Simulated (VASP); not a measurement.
## SbPt: equation of state with PBE

SbPt:

```xyz
4
Lattice="4.1200 0.0000 0.0000 -2.0600 3.5680 0.0000 0.0000 0.0000 5.4700" Properties=species:S:1:pos:R:3 pbc="T T T"
Pt    0.0000    0.0000    2.7350
Pt    0.0000    0.0000    0.0000
Sb    2.0600    1.1893    4.1025
Sb    0.0000    2.3787    1.3675
```

- Program: VASP 6.6.1
- Task: equation of state
- Functional: PBE
- Potentials or basis: VASP PAW PBE potentials, release 64 (Pt, Sb)
- Cutoff: 520 eV
- k mesh: 8 × 8 × 5
- Occupations: fermi-dirac, width 0.05 eV
- Spin: no spin polarisation

| Item | Value |
| --- | --- |
| Equilibrium volume | 21.46 Å³/atom (rough: see the caveat) |
| Bulk modulus at fixed shape and positions | 119 GPa (rough) |

Energy against volume, from the lowest point:
```
volume (Å³/atom)  energy (meV/atom)
          18.896             147.66
          19.299             100.35
          19.701              63.60
          20.103              36.17
          20.505              16.99
          20.907               5.17
          21.309               0.00
```

All runs of the series together: 9.6 min on 1 thread of AMD EPYC 7R43 64-Core Processor (Zen 3), on a shared host.

Caveat: the minimum lies near or beyond the end of the volumes run; the cell was scaled at fixed shape and fractional positions, which overstates the stiffness of a crystal with free parameters, most of all of layers and chains. Spin-orbit coupling is left out, which matters for the levels of Pt, Sb.
